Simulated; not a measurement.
Runs of the program on CaSi2. Symmetry: P-3m1, No. 164, trigonal system. Conventional cell: a = 3.850 Å, b = 3.850 Å, c = 5.200 Å, α = 90.00°, β = 90.00°, γ = 120.00°. Around Ca (site symmetry -3m) lie 6 Si at 3.04 Å. Si (site symmetry 3m) is surrounded by 3 Si at 2.45 Å. Measurements of this composition are mostly on another form, of space group No. 166.

```csv
task,level,cell,k mesh,smearing,gap on the mesh (eV),pressure (GPa),relaxed volume (Å³/atom),largest force (eV/Å)
phonons,LDA,as given,6 × 6 × 4,fermi-dirac 0.05 eV,none,-,-,-
single point,PBE,as given,8 × 8 × 5,gaussian 0.029 eV,none,-1.2,-,0.83
relaxation of cell and atoms,revPBE+D4,relaxed,8 × 8 × 5,fermi-dirac 0.05 eV,none,0.0,(a),0.01
relaxation of cell and atoms,BLYP+D3(BJ),relaxed,8 × 8 × 5,fermi-dirac 0.05 eV,none,0.0,20.41,-
single point,PBE,as given,8 × 8 × 5,gaussian 0.03 eV,none,-1.2,-,0.83
relaxation of cell and atoms,revPBE+D3(BJ),relaxed,8 × 8 × 5,fermi-dirac 0.05 eV,none,0.0,20.26,-
relaxation of cell and atoms,BLYP+D4,relaxed,8 × 8 × 5,fermi-dirac 0.05 eV,none,0.0,21.21,-
```

Alike in all rows: potentials or basis built-in PAW; no spin polarisation; cutoff (eV) 420.

Q: Estimate the missing entries.

A: (a) 20.85.

Caveats: the PAW data sets come from PBE, with cores solved anew for the run's functional, which leaves a small shift of forces and pressure (some runs); the plane-wave basis is chosen anew once the cell has moved, so the energies of steps on either side of that aren't comparable (some runs); pairwise dispersion overbinds metals, which lowers pressure and volume (some runs).

A gap of «none» marks a metal or a gap under the smearing width.

Wall times: PBE single point (2 runs, 3 atoms), 1.9 to 2.5 s each; revPBE+D3(BJ) cell relaxation (3 atoms), 13 s; revPBE+D4 cell relaxation (3 atoms), 14 s; LDA phonon run, 15 s; BLYP+D4 cell relaxation (3 atoms), 15 s; BLYP+D3(BJ) cell relaxation (3 atoms), 17 s. They ran on 2 threads of Arm Neoverse N1. Each time covers all that its run computed. The hosts were shared with other jobs. The program was a development build.
